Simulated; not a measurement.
**Cutoff convergence: LiNbO2**

System: LiNbO2 (parent space group No. 194, strained and rattled), 8 atoms in the cell.

```
Li Nb O
1.0
     2.91971    0.03188   -0.03952
    -1.43225    2.51451    0.00066
    -0.14151   -0.07896   10.36955
Li Nb O
2 2 4
Direct
  0.09599 0.49202 0.23716
  0.11507 0.50344 0.74658
  0.41283 0.13842 0.98688
  0.73496 0.78780 0.49426
  0.41968 0.14433 0.36898
  0.72986 0.78916 0.86505
  0.40870 0.12862 0.61644
  0.75466 0.83115 0.11426
```

The calculation used a development build, r²SCAN, plane waves, PAW datasets (generated soft set 1).

k-mesh 5×5×1 Γ-centred; Fermi–Dirac smearing of 0.15 eV; no spin polarisation.

Cutoffs run: 300, 325, 350, 375, 400, 425, 450, 500, 560, 640, 750 eV. At 750 eV the pressure at a fixed basis is 2.48 GPa and the rms force 0.969 eV/Å.

Task: From which of these cutoffs on do the forces lie within 5 meV/Å (rms) of the highest one?

Result: From 375 eV.

Task: What pressure at a fixed basis does the 300 eV run show?

Result: -15.73 GPa. An incomplete basis pulls the printed pressure down.

Task: Give the whole series.

Result: 
```
cutoff (eV)  E − E(top) (meV/atom)  pressure at fixed basis (GPa)  corrected pressure (GPa)  rms force change (meV/Å)
        300                  163.9                         -15.73                      2.25                      32.5
        325                   70.9                          -6.34                      2.53                       9.9
        350                   29.7                          -1.48                      2.56                       7.0
        375                   12.8                           0.88                      2.54                       3.5
        400                    6.6                           1.92                      2.53                       2.0
        425                    4.6                           2.33                      2.53                       1.7
        450                    3.9                           2.44                      2.53                       1.8
        500                    3.0                           2.42                      2.53                       2.0
        560                    1.7                           2.39                      2.52                       1.8
        640                    0.5                           2.45                      2.51                       0.7
        750                    0.0                           2.48                      2.50                       0.0
```

The k-mesh is coarse, so these values belong to this mesh and can lie far from the converged ones.
